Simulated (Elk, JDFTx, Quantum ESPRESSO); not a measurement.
**InAs: 3 runs at one level of theory**

```xyz
2
Lattice="0.0000 3.0180 3.0180 3.0180 0.0000 3.0180 3.0180 3.0180 0.0000" Properties=species:S:1:pos:R:3 pbc="T T T"
In    0.0000    0.0000    0.0000
As    4.5270    4.5270    4.5270
```

Alike in all runs: task equation of state; functional PBEsol; k mesh 8 × 8 × 8; occupations fermi-dirac, width 0.05 eV; no spin polarisation; no spin-orbit coupling.

```tsv
program and potentials	plane-wave cutoff (eV)	notes	equilibrium volume (Å³/atom)	bulk modulus (GPa)
Quantum ESPRESSO, PseudoDojo 0.4.1 SR PBEsol standard	1143	-	28.25	55.8
JDFTx, PseudoDojo-SR-PBEsol-0.4.1-standard with smoothed tails	1143	-	28.25	55.8
Elk, all-electron APW+lo, large basis	-	-	28.21	55.8
```

The equilibrium volume spans 28.21 (Elk, all-electron APW+lo, large basis) to 28.25 Å³/atom (JDFTx, PseudoDojo-SR-PBEsol-0.4.1-standard with smoothed tails), with all-electron results at 28.21. All agree on the bulk modulus.

Differences between rows come from potentials, basis sets and numerical settings, since the functional is the same but for its coding. Runs on potential files found faulty are left out.

Wall times with 2 atoms in the input, where recorded: PBEsol equation of state in Quantum ESPRESSO, 4.9 min on one thread, on Arm Neoverse V1. The hosts were shared, so the times are rough. Quantum ESPRESSO was version 7.5.
